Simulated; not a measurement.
**RhPb: properties at the relaxed cell**

An exercise on one series of results from a longer session: the logs are not shown, and one member is left open.

Program: an electronic-structure code. Level of theory: DFT PBEsol, scalar-relativistic, plane waves, PAW. These are calculated values, not measurements.

1 further run of the same task is left out (set aside as unsound or not needed).

### The structure to begin with

The structure is hexagonal, space group P6/mmm (No. 191). The conventional cell has a = 5.663 Å, b = 5.663 Å, c = 4.443 Å, α = 90.00°, β = 90.00°, γ = 120.00°. Around Rh (site symmetry mmm) lie 6 Pb at 2.76 to 2.83 Å and 4 Rh at 2.83 Å. Pb (site symmetry -6m2) has 6 Rh at 2.76 Å in its first shell of neighbours. Pb (site symmetry 6/mmm) has 6 Rh at 2.83 Å in its first shell of neighbours.

Structure file:

```cif
data_structure
_symmetry_space_group_name_H-M 'P 1'
_symmetry_Int_Tables_number 1
_cell_length_a 5.6628
_cell_length_b 5.6628
_cell_length_c 4.4427
_cell_angle_alpha 90.000
_cell_angle_beta 90.000
_cell_angle_gamma 120.000
_cell_volume 123.38
loop_
_atom_site_label
_atom_site_type_symbol
_atom_site_fract_x
_atom_site_fract_y
_atom_site_fract_z
_atom_site_occupancy
Rh1 Rh 0.50000 0.00000 0.00000 1
Rh2 Rh 0.50000 0.50000 0.00000 1
Rh3 Rh 0.00000 0.50000 0.00000 1
Pb1 Pb 0.33333 0.66667 0.50000 1
Pb2 Pb 0.66667 0.33333 0.50000 1
Pb3 Pb 0.00000 0.00000 0.00000 1
```

This cell was relaxed beforehand with the same method: volume 20.56 Å³/atom, gap on the mesh none (metal).

Set-up of the first run:

Contents of input.yaml:

```yaml
crystal:
  lattice:
    - [5.6627598981, 0.0, 0.0]
    - [-2.8313799491, 4.9040939273, 0.0]
    - [0.0, 0.0, 4.4427001231]
  atoms:
    - { symbol: Rh, position: [0.5, 0.0, 0.0] }
    - { symbol: Rh, position: [0.5, 0.5, 0.0] }
    - { symbol: Rh, position: [0.0, 0.5, 0.0] }
    - { symbol: Pb, position: [0.3333333333, 0.6666666667, 0.5] }
    - { symbol: Pb, position: [0.6666666667, 0.3333333333, 0.5] }
    - { symbol: Pb, position: [0.0, 0.0, 0.0] }
basis:
  ecutwfc: 420
kpoints:
  mp_grid: { grid: [6, 6, 8] }
  band_path:
    path:
      - [[0.0, 0.0, 0.0], [0.5, 0.0, 0.0], [0.33333333, 0.33333333, 0.0], [0.0, 0.0, 0.0], [0.0, 0.0, 0.5], [0.5, 0.0, 0.5], [0.33333333, 0.33333333, 0.5], [0.0, 0.0, 0.5]]
      - [[0.5, 0.0, 0.5], [0.5, 0.0, 0.0]]
      - [[0.33333333, 0.33333333, 0.5], [0.33333333, 0.33333333, 0.0]]
    npoints: 14
hamiltonian:
  xc: pbesol
scf:
  occupations: { method: gaussian, width: 0.1 }
  n_extra_bands: 15
output:
  forces: true
  stress: true
  eigenvalues: true
  populations: true
  dos: { projected: true, de: 0.02, nscf_kmesh: { grid: [9, 9, 12] } }
  bader: true
```

Started as:

```console
dft run input.yaml --threads 2 --pin off --max-ram 5120MiB --backend cpu --events-out ev --progress --plain --runs-dir out
```

Among the steps run: Electronic structure at the relaxed geometry; The cell as listed, for comparison; Point at V/V0 = 0.97; Point at V/V0 = 1.03; Point at V/V0 = 0.94; The cell scaled to 1.06 of its volume; Volume × 0.91; Point at V/V0 = 1.10; The cell scaled to 0.88 of its volume.

One table of the session follows, with a row left open; its other results are not shown here.

It belongs to the step «Energy against volume». 

```
volume (Å³/atom)  energy above the lowest point (meV/atom)  pressure (GPa)
          18.095                                     155.8           23.12
          18.712                                         ?               ?
          19.329                                      33.9            9.41
          19.946                                       7.9            4.26
          20.563                                       0.0            0.00
          21.180                                       7.0           -3.53
          21.797                                      26.4           -6.46
          22.619                                      67.9           -9.56
```

Q: Estimate the row for volume (Å³/atom) = 18.712 from the others.

Worked estimate for «energy above the lowest point (meV/atom)». A straight line through the neighbours (18.095, 155.8) and (19.329, 33.9) gives 155.8 + (33.9 − 155.8) × (18.712 − 18.095) / (19.329 − 18.095) = 94.9; a parabola fitted to 3 rows on both sides gives 83.2.

**Answer.** energy above the lowest point (meV/atom): 81.7; pressure (GPa): 15.62. In «energy above the lowest point (meV/atom)» the line misses by +13.2 and the parabola by +1.5.

Wall-clock times with 6 atoms in the input, where recorded: PBEsol fixed-volume relaxation (7 runs), 13 to 26 s each; PBEsol single point (2 runs), 7.6 to 47 s each; PBEsol cell relaxation, 34 s. They ran on 2 threads of Arm Neoverse V2. This isn't a like-for-like benchmark. The hosts were shared, so the times are rough. The program was a development build.
